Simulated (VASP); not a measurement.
The system is Fe.

```
CELL_PARAMETERS angstrom
0.00000 1.94174 1.96511
1.49844 0.00000 1.96511
1.49844 1.94174 0.00000
ATOMIC_POSITIONS crystal
Fe 0.00000 0.00000 0.00000
```

- Program: VASP 6.6.1
- Task: single point
- Functional: PBE
- Potentials or basis: VASP PAW PBE potentials, release 64 (Fe)
- Cutoff: 520 eV
- k mesh: 13 × 13 × 13
- Occupations: fermi-dirac, width 0.05 eV
- Spin: collinear spin, ferromagnetic start
- Starting moments: [3.0] μB

On this cell: pressure -1.0 GPa; net moment 2.20 μB per cell; site moments Fe +2.19 μB; band gap on the k mesh none (metal or under the smearing width).

The same run follows on a disturbed copy (cell strained at random at fixed volume):

```
Fe
1.0
     0.02266    1.95064    1.98371
     1.54059    0.03774    1.96369
     1.53438    1.92558    0.04203
Fe
1
Direct
  0.00146 0.98934 0.00323
```

Q: What does the disturbed cell give?

A: The energy (extrapolated to zero smearing) moves by +14.6 meV/atom; pressure 0.0 GPa; net moment 2.22 μB per cell; site moments Fe +2.22 μB; band gap on the k mesh none (metal or under the smearing width).

Stress tensor (GPa, compression positive):
```
-6.53 -0.86 -1.05
-0.86  4.31 -2.64
-1.05 -2.64  2.09
```

Run times: of two timed runs behind this (PBE single point), the shorter took 93 s of wall time and the longer 5.5 min, on one MPI rank of Intel Xeon Platinum 8375C (Ice Lake). Launch command: `mpirun -np 1 vasp_std > vasp.out`. The hosts were shared with other jobs.
